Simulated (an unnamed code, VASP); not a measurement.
This is a calculation of Cu3N for VASP 6.6.1.

File INCAR:

```
SYSTEM = Cu3N
PREC     = Accurate       ! precision mode
ENCUT    = 520            ! plane-wave cutoff, eV
EDIFF    = 1E-7           ! SCF threshold, eV
ISMEAR   = -1             ! smearing method
SIGMA    = 0.05           ! smearing width, eV
LREAL    = .FALSE.        ! projectors in reciprocal space
LASPH    = .TRUE.         ! aspherical terms in the spheres
NELM     = 100            ! most SCF steps
ALGO     = Normal         ! electronic algorithm
ISIF     = 2              ! what is computed and relaxed
LWAVE    = .FALSE.        ! write WAVECAR
LCHARG   = .FALSE.        ! write CHGCAR
GGA      = PE             ! functional
NBANDS   = 27             ! bands
```

KPOINTS

```
Automatic mesh
0
G
  7 7 7
  0 0 0
```

POSCAR

```
Cu3N
1.0
    3.7292843159      0.0000000000      0.0000000000
    0.0000000000      3.7292843159      0.0000000000
    0.0000000000      0.0000000000      3.7292843159
Cu N
3 1
Direct
    0.0000000000      0.0000000000      0.5000000000
    0.0000000000      0.5000000000      0.0000000000
    0.5000000000      0.0000000000      0.0000000000
    0.0000000000      0.0000000000      0.0000000000
```

Potentials or basis: VASP PAW PBE potentials, release 64 (Cu, N).

Launch:

```sh
$ cat potpaw_PBE.64/Cu/POTCAR potpaw_PBE.64/N/POTCAR > POTCAR
$ mpirun -np 1 vasp_std > vasp.out
```

Question: Translate it to the unnamed code. Potentials there: unnamed-code PAW.

Answer: As run (the cutoff follows the program's own potentials):

File input.yaml:

```yaml
crystal:
  lattice:
    - [3.7292843159, 0.0, 0.0]
    - [0.0, 3.7292843159, 0.0]
    - [0.0, 0.0, 3.7292843159]
  atoms:
    - { symbol: Cu, position: [0.0, 0.0, 0.5] }
    - { symbol: Cu, position: [0.0, 0.5, 0.0] }
    - { symbol: Cu, position: [0.5, 0.0, 0.0] }
    - { symbol: "N", position: [0.0, 0.0, 0.0] }
hamiltonian:
  xc: pbe
  pseudopotentials: { kind: paw }
kpoints:
  mp_grid: { grid: [7, 7, 7] }
scf:
  occupations: { method: fermi_dirac, width: 0.05 }
output:
  forces: true
  stress: true
  eigenvalues: true
```

Potentials or basis: unnamed-code PAW.

The run is started by

```sh
$ dft run input.yaml --threads 1 --pin off --max-ram 3584MiB --backend cpu --events-out ev --progress --plain --runs-dir out
```

Both were run:

|  | VASP | unnamed code | unnamed code less VASP |
| --- | --- | --- | --- |
| gap on the k mesh at the Fermi level (eV) | 0.89 | 0.88 | -0.014 |
| least direct gap on the mesh (eV) | 1.27 | 1.25 | -0.025 |
| pressure (GPa) | 11.4 | 10.8 | -0.64 |

The functional is the same, so the differences come from potentials, cutoffs and numerics. The two sets of potentials don't hold the same shells in valence.

Caveats: an odd mesh through Γ misses points on the zone boundary, where band edges often lie (VASP); odd divisions of the mesh miss points on the zone boundary, where band edges often lie, so the gap on the mesh can be too wide (unnamed code).

Cost of the runs:

- unnamed code: 1.9 s of wall time on 1 thread of an Intel Xeon at 2.3 GHz, started by `dft run input.yaml --threads 1 --pin off --max-ram 3584MiB --backend cpu --events-out ev --progress --plain --runs-dir out`.

Each time is that of a single run on a shared host, so it is rough. A run may also have computed things that aren't shown. The unnamed code was a development build. These times show the scale of the cost.
